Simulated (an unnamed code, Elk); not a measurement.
# Core levels against volume in CuCl

```xyz
2
Lattice="0.0000 2.7101 2.7101 2.7101 0.0000 2.7101 2.7101 2.7101 0.0000" Properties=species:S:1:pos:R:3 pbc="T T T"
Cu    0.0000    0.0000    0.0000
Cl    4.0652    4.0652    4.0652
```

Atoms are numbered in the order listed.

Conventional cell: a = 5.420 Å, b = 5.420 Å, c = 5.420 Å, α = 90.00°, β = 90.00°, γ = 90.00°. Cu (atom 1) is surrounded by 4 Cl at 2.35 Å. Cl (atom 2) is surrounded by 4 Cu at 2.35 Å.

The cell is COD entry 9013925, as deposited and not checked against the literature; nothing was relaxed.

Theory: DFT, PBE, all-electron APW+lo, Dirac cores, scalar-relativistic bands (Elk 11.2.3 with local patches).

The runs use a Γ-centred 11×11×11 k mesh, Fermi–Dirac smearing of 0.0544 eV, R·Kmax = 8 on the mean sphere radius, lmax = 10, no spin polarisation; local orbitals for empty d or f shells were added to the species files; the unnamed code's LAPW agrees with Elk's plain run of this crystal within 0.15 eV in the gap (where the two part, Elk's levels and gaps are left out).

The cell is scaled evenly. Fractional coordinates are held (clamped ions).

Sphere radii are held at Cu 2.12, Cl 1.95 bohr; cores are solved by the Dirac equation on point nuclei.

Only quantities that a quadratic follows smoothly over the whole series are listed; rougher ones are left out.

```csv
ln(V/Vcell),Cu 3s below the valence top (eV),Cl 2p3/2 below the valence top (eV)
-0.0619,111.251,186.209
-0.0408,111.181,186.161
-0.0202,111.113,186.112
-0.0101,111.082,186.089
0.0000,111.051,186.066
0.0100,111.022,186.043
0.0392,110.938,185.975
0.0583,110.887,185.931
```

(1) Fit the series: how does the valence top move against each core level?

(2) One run, at ln(V/Vcell) = 0.0198, is withheld. Predict its row.

## Answers

(1) Least-squares fits y = p0 + p1 x + p2 x² to the rows give Cu 3s below the valence top (eV): p1 = -3.02, p2 = 3.4; Cl 2p3/2 below the valence top (eV): p1 = -2.31, p2 = 0.022. Were the core levels fixed on an absolute scale, p1 would be the deformation potential of the valence top; they shift too, and differently on each atom.

(2) The fits give 110.993, 186.020; the run gave 110.993, 186.020.

Wall times with 2 atoms in the input: unnamed code, 48 s on one thread (processor not recorded). The times give a sense of scale. Some hosts were shared with other jobs. The unnamed code was a development build.
